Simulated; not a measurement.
Input and command of a calculation (plane waves; scalar-relativistic PAW potentials unless the input names others):

```yaml
crystal:
  lattice:
    - [-4.0071000518, 4.0071000518, -4.0071000518]
    - [4.0071000518, -4.0071000518, -4.0071000518]
    - [-4.0071000518, -4.0071000518, 4.0071000518]
  atoms:
    - { symbol: Cs, position: [0.0, 0.25, 0.75] }
    - { symbol: Li, position: [0.75, 0.25, 1.0] }
    - { symbol: Li, position: [0.5, 0.25, 0.25] }
    - { symbol: Li, position: [0.25, 0.0, 0.75] }
    - { symbol: Li, position: [0.25, 0.25, 0.5] }
    - { symbol: Li, position: [1.0, 1.0, 1.0] }
    - { symbol: Li, position: [0.75, 0.0, 0.25] }
    - { symbol: Li, position: [0.5, 0.75, 0.75] }
    - { symbol: Li, position: [0.5, 0.0, 0.5] }
    - { symbol: Li, position: [0.25, 0.75, 1.0] }
    - { symbol: Li, position: [0.0, 0.75, 0.25] }
    - { symbol: Li, position: [0.75, 0.5, 0.75] }
    - { symbol: Li, position: [0.75, 0.75, 0.5] }
    - { symbol: Li, position: [0.5, 0.5, 1.0] }
    - { symbol: Li, position: [0.25, 0.5, 0.25] }
    - { symbol: Li, position: [0.0, 0.5, 0.5] }
    - { symbol: H, position: [0.75, 0.25, 0.5] }
    - { symbol: H, position: [0.5, 0.25, 0.75] }
    - { symbol: H, position: [0.25, 0.25, 0.0] }
    - { symbol: H, position: [0.0, 0.0, 0.5] }
    - { symbol: H, position: [0.0, 0.25, 0.25] }
    - { symbol: H, position: [0.75, 0.0, 0.75] }
    - { symbol: H, position: [0.5, 0.0, 0.0] }
    - { symbol: H, position: [0.25, 0.75, 0.5] }
    - { symbol: H, position: [0.25, 0.0, 0.25] }
    - { symbol: H, position: [0.0, 0.75, 0.75] }
    - { symbol: H, position: [0.75, 0.75, 0.0] }
    - { symbol: H, position: [0.5, 0.5, 0.5] }
    - { symbol: H, position: [0.5, 0.75, 0.25] }
    - { symbol: H, position: [0.25, 0.5, 0.75] }
    - { symbol: H, position: [0.0, 0.5, 0.0] }
    - { symbol: H, position: [0.75, 0.5, 0.25] }
  host:
    lattice:
      - [0.0, 2.0035500259, 2.0035500259]
      - [2.0035500259, 0.0, 2.0035500259]
      - [2.0035500259, 2.0035500259, 0.0]
    atoms:
      - { symbol: Li, position: [0.0, 0.0, 0.0] }
      - { symbol: H, position: [0.5, 0.5, 0.5] }
basis:
  ecutwfc: 420
  xc_grid: 2
kpoints:
  mp_grid: { grid: [2, 2, 2], shift: [0.5, 0.5, 0.5] }
hamiltonian:
  xc: pbe
scf:
  occupations: { method: gaussian, width: 0.01 }
  algorithm: density_mixing
output:
  forces: true
  eigenvalues: true
relax:
  adjacent_minimum: "off"
  f_tol: 0.025
  max_steps: 45
```

```bash
dft run input.yaml --threads 4 --pin off --max-ram 6144MiB --backend cpu --events-out ev --progress --plain --runs-dir out
```

Abridged log:
```
Pseudopotentials: kind: paw
Pseudopotential: Cs, paw, valence charge 9, recommended cutoff 420 eV (normal)
Pseudopotential: Li, paw, valence charge 3, recommended cutoff 420 eV (normal)
Pseudopotential: H, paw, valence charge 1, recommended cutoff 420 eV (normal)
Functional definition: PBE
Crystal: 32 atoms, lattice volume = 257.366 Å³
Basis set: ecut = 420 eV, 5017 PW (Γ), exchange–correlation on 96×96×96 points (8 copies of the dense FFT grid, shifted against one another)
Bands: 67, of which v1, the nominal top of the filled ones, is band 35 counted from 1 (34 counted from 0)
Symmetry: 48 space group operations
Space group: Im-3m (ITA 229), of the structure as read, at distance tolerance 6.4e-5 Å
k-points: 2 of 8
Initial density: superposition of atomic densities (neutral atoms: chi_scale 0, normalization atom), corrected by the library's trained network
Initial wavefunctions: pseudopotential atomic-orbital guess
Functional: x = pbe(κ = 0.804, μ = 0.21951497), c = pbe(β = 0.06672455)
SCF iter   1: F=—  HF=-8997.649466 eV  |F-HF|=—  |Δ(HF+E_count)|=         —  Δρ=4.76e-3  dr2=1.16e-1  ethr=1.77e-3  ⟨swp⟩=7.0  Hψ=702  notcnv=0  defer=19
SCF iter   2: F=—  HF=-8997.620493 eV  |F-HF|=—  |Δ(HF+E_count)|=   2.90e-2  Δρ=2.50e-3  dr2=2.93e-2  ethr=1.65e-4  ⟨swp⟩=2.0  Hψ=164  notcnv=0  defer=49
SCF iter   3: F=—  HF=-8997.612017 eV  |F-HF|=—  |Δ(HF+E_count)|=   8.48e-3  Δρ=4.45e-4  dr2=6.82e-4  ethr=4.19e-5  ⟨swp⟩=2.0  Hψ=128  notcnv=0  defer=51
SCF iter   4: F=—  HF=-8997.611913 eV  |F-HF|=—  |Δ(HF+E_count)|=   1.04e-4  Δρ=1.13e-4  dr2=2.60e-5  ethr=9.74e-7  ⟨swp⟩=2.0  Hψ=113  notcnv=0  defer=51
SCF iter   5: F=-8997.611929 eV  HF=-8997.611929 eV  |F-HF|=1.16e-7  |Δ(HF+E_count)|=   1.54e-5  Δρ=1.68e-5  dr2=7.84e-7  ethr=3.71e-8  ⟨swp⟩=2.0  Hψ=121  notcnv=0  defer=51
SCF iter   6: F=-8997.611929 eV  HF=-8997.611929 eV  |F-HF|=3.84e-9  |Δ(HF+E_count)|=   3.51e-7  Δρ=1.73e-6  dr2=4.88e-9  ethr=1.12e-9  ⟨swp⟩=10.0  Hψ=766  notcnv=0
SCF 1 converged in 6 iterations: F = -8997.611929 eV  dr2 = 4.88e-9
relax step   1: F+E_penalty+E_count = -8997.61192889 eV  Δ(F+E_penalty+E_count) = +0.000e0 eV  max|allowed force component| = 3.721e0 eV/Å  Δτ_max = 0.0000 Å  (6 SCF iters, dr2 threshold 1.56e-5 eV, accepted)
Initial density: handed on by an earlier stage of this run
Initial wavefunctions: those handed on with the density
SCF iter   1: F=—  HF=-9001.159459 eV  |F-HF|=—  |Δ(HF+E_count)|=         —  Δρ=1.32e-2  dr2=3.70e-1  ethr=5.30e-4  ⟨swp⟩=1.0  Hψ=461  notcnv=0  defer=50
   ...
  atom  19  H      0.00542703     0.00000000     0.00000000
  atom  20  H      0.00000000    -0.00542703     0.00000000
  atom  21  H      0.00000000     0.00000000     0.00000000
  atom  22  H      0.00000000     0.00000000    -0.00542703
  atom  23  H      0.00000000     0.00000000     0.00000000
  atom  24  H      0.00000000     0.00000000     0.00000000
  atom  25  H      0.00000000     0.00000000     0.00000000
  atom  26  H      0.00000000     0.00000000     0.00000000
  atom  27  H      0.00000000     0.00000000     0.00000000
  atom  28  H      0.00000000     0.00000000     0.00000000
  atom  29  H      0.00000000     0.00000000     0.00000000
  atom  30  H      0.00000000     0.00000000     0.00542703
  atom  31  H      0.00000000     0.00542703     0.00000000
  atom  32  H      0.00000000     0.00000000     0.00000000
--- Relaxed structure (5 steps of the walk, 5 accepted, 0 SCFs on fresh bases) ---
  F+E_penalty+E_count = -9002.49449085 eV   max|allowed force component| = 5.427e-3 eV/Å
  atoms:
    - { symbol: Cs, position: [0.0, 0.24999999, 0.74999999] }
    - { symbol: Li, position: [0.73620536, 0.24999999, 1.01379463] }
    - { symbol: Li, position: [0.49999999, 0.24999999, 0.24999999] }
    - { symbol: Li, position: [0.26379463, -0.01379463, 0.75] }
    - { symbol: Li, position: [0.26379463, 0.25, 0.48620536] }
    - { symbol: Li, position: [1.0, 0.98620536, 1.01379463] }
    - { symbol: Li, position: [0.73620536, -0.01379463, 0.22241073] }
    - { symbol: Li, position: [0.5, 0.75, 0.74999999] }
    - { symbol: Li, position: [0.47241073, -0.01379463, 0.48620536] }
    - { symbol: Li, position: [0.26379463, 0.77758926, 1.01379463] }
    - { symbol: Li, position: [0.0, 0.74999999, 0.24999999] }
    - { symbol: Li, position: [0.73620536, 0.51379463, 0.74999999] }
    - { symbol: Li, position: [0.73620536, 0.72241073, 0.48620536] }
    - { symbol: Li, position: [0.52758926, 0.51379463, 1.01379463] }
    - { symbol: Li, position: [0.26379463, 0.51379463, 0.27758926] }
    - { symbol: Li, position: [0.0, 0.51379463, 0.48620536] }
    - { symbol: H, position: [0.70109976, 0.24999999, 0.45109976] }
    - { symbol: H, position: [0.49999999, 0.24999999, 0.74999999] }
    - { symbol: H, position: [0.29890023, 0.24999999, 0.04890023] }
    - { symbol: H, position: [0.0, -0.04890023, 0.45109976] }
    - { symbol: H, position: [0.0, 0.24999999, 0.24999999] }
    - { symbol: H, position: [0.70109976, -0.04890023, 0.74999999] }
    - { symbol: H, position: [0.49999999, 0.0, 0.0] }
    - { symbol: H, position: [0.24999999, 0.74999999, 0.49999999] }
    - { symbol: H, position: [0.24999999, 0.0, 0.24999999] }
    - { symbol: H, position: [0.0, 0.74999999, 0.74999999] }
    - { symbol: H, position: [0.74999999, 0.74999999, 0.0] }
    - { symbol: H, position: [0.49999999, 0.49999999, 0.49999999] }
    - { symbol: H, position: [0.49999999, 0.74999999, 0.24999999] }
    - { symbol: H, position: [0.29890023, 0.54890023, 0.74999999] }
    - { symbol: H, position: [0.0, 0.54890023, 0.04890023] }
    - { symbol: H, position: [0.74999999, 0.49999999, 0.24999999] }
```

Apart from outputs and empty bands, the input differs from a reference run on usual settings in scf.algorithm: not typed → "density_mixing". The reference, at the same start, ended its own course with largest force 0.005 eV/Å, gap on the mesh 2.79 eV. This run converged in 25 SCF iterations over all its steps (reference: 25) with an energy at zero smearing within 0.01 meV/atom of the reference's, largest force 0.005 eV/Å, gap on the mesh 2.79 eV.

It took 5.7 s on 4 threads of Arm Neoverse V1, on a shared host, peak memory 0.53 GiB.